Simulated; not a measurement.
# NaFeO2: the cost of one run

Computed with an electronic-structure code (DFT, PBE+U, plane waves, PAW, unless a step's input says otherwise).

The COD entry's cell or inner coordinates are ideal or old and differ from later refinements, so a difference from it is no clean test against experiment.

## Step 1: The system as given

The structure is trigonal, space group R-3m (No. 166). Conventional cell: a = 3.019 Å, b = 3.019 Å, c = 15.934 Å, α = 90.00°, β = 90.00°, γ = 120.00°. Na (site symmetry -3m) is surrounded by 6 O at 2.49 Å. Fe (site symmetry -3m) has 6 O at 1.95 Å as nearest neighbours. Around O (site symmetry 3m) lie 3 Fe at 1.95 Å and 3 Na at 2.49 Å.

As a file:

```
CELL_PARAMETERS angstrom
1.50937 0.87143 5.31136
-1.50937 0.87143 5.31136
0.00000 -3.48574 10.62271
ATOMIC_POSITIONS crystal
Na 0.00000 0.00000 0.00000
Fe 0.50000 0.50000 0.25000
O 0.77800 0.77800 0.38900
O 0.22200 0.22200 0.11100
Na 0.00000 0.00000 0.50000
Fe 0.50000 0.50000 0.75000
O 0.77800 0.77800 0.88900
O 0.22200 0.22200 0.61100
```

## Step 2: Start: parallel

The input, input.yaml:

```yaml
crystal:
  lattice:
    - [1.50936887, 0.87143452, 5.31135646]
    - [-1.50936887, 0.87143452, 5.31135646]
    - [0.0, -3.4857381, 10.62271293]
  atoms:
    - { symbol: Na, position: [0.0, 0.0, 0.0] }
    - { symbol: Fe, position: [0.5, 0.5, 0.25], spin: 4.0 }
    - { symbol: O, position: [0.778, 0.778, 0.389] }
    - { symbol: O, position: [0.222, 0.222, 0.111] }
    - { symbol: Na, position: [0.0, 0.0, 0.5] }
    - { symbol: Fe, position: [0.5, 0.5, 0.75], spin: 4.0 }
    - { symbol: O, position: [0.778, 0.778, 0.889] }
    - { symbol: O, position: [0.222, 0.222, 0.611] }
  symmetry: { tolerance: 0.0003 }
hamiltonian:
  xc: pbe
  pseudopotentials: { kind: paw }
  hubbard: { sites: [{ species: Fe, l: d, u_eff: 4.0 }] }
basis:
  ecutwfc: 420
magnetization:
  spin_polarized: true
scf:
  occupations: { method: fermi_dirac, width: 0.05 }
kpoints:
  mp_grid: { grid: [8, 8, 4], shift: [0, 0, 0] }
output:
  forces: true
  stress: true
  eigenvalues: true
```

On the command line:

```sh
> dft run input.yaml --threads 2 --pin off --max-ram 5120MiB --backend cpu --events-out ev --progress --plain --runs-dir out
```

**Question.** How long does this run take on 2 threads of Intel Xeon 6975P-C (Granite Rapids), shared host, and how much memory does it need?

About 17 s, with a peak of 0.92 GiB.
